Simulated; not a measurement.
# CrB: single point with PBEsol

CrB:

```
Cr B
1.0
     1.48450   -3.92900    0.00000
     1.48450    3.92900    0.00000
     0.00000    0.00000    2.93200
Cr B
2 2
Cartesian
  1.4845 2.7935 0.7330
  1.4845 -2.7935 2.1990
  1.4845 0.5108 0.7330
  1.4845 -0.5108 2.1990
```

| Property | Result |
| --- | --- |
| Program | unnamed code |
| Task | single point |
| Functional | PBEsol |
| Potentials or basis | built-in PAW |
| Cutoff | 420 eV (not typed: the program's choice for these potentials) |
| k mesh | 7 × 7 × 7 |
| Occupations | fermi-dirac, width 0.05 eV |
| Spin | non-collinear spin, random start |
| Starting moments | [[1.05, 0.988, -0.957], [-0.338, 0.128, 0.079], [-0.0, -0.0, 0.0], [-0.0, 0.0, -0.0]] μB |

```yaml
Pressure: -14.2 GPa
Band_gap_on_the_k_mesh: none (metal or under the smearing width)
Net_moment: 0.00 μB per cell
Absolute_moment: 0.00 μB per cell
```

Forces on the atoms (eV/Å):
```
Cr   0.000 -0.002  0.000
Cr   0.000  0.002  0.000
B    0.000  0.003  0.000
B    0.000 -0.003  0.000
```

Stress tensor (GPa, compression positive):
```
-16.06   0.00   0.00
  0.00 -12.97   0.00
  0.00   0.00 -13.57
```

Levels at points of the mesh, in eV from the Fermi level:
```csv
k point,band 30,band 31,band 32,band 33,band 34,band 35,band 36,band 37,band 38,band 39
"(0.00, 0.00, 0.00)",-1.78,-0.79,-0.79,-0.27,-0.27,-0.15,-0.15,0.34,0.34,0.59
```

Moments on the atoms (μB; x, y, z):
```
Cr  0.00 0.00 0.00
Cr  0.00 0.00 0.00
B   0.00 0.00 0.00
B   0.00 0.00 0.00
```

It took 59 s on 2 threads of Intel(R) Xeon(R) Processor @ 2.50GHz (Skylake/Cascade Lake) (shared host), peak memory 0.49 GiB.

Caveat: the PAW data sets come from PBE, with cores solved anew for the run's functional, which leaves a small shift of forces and pressure; the starting moments weren't kept.
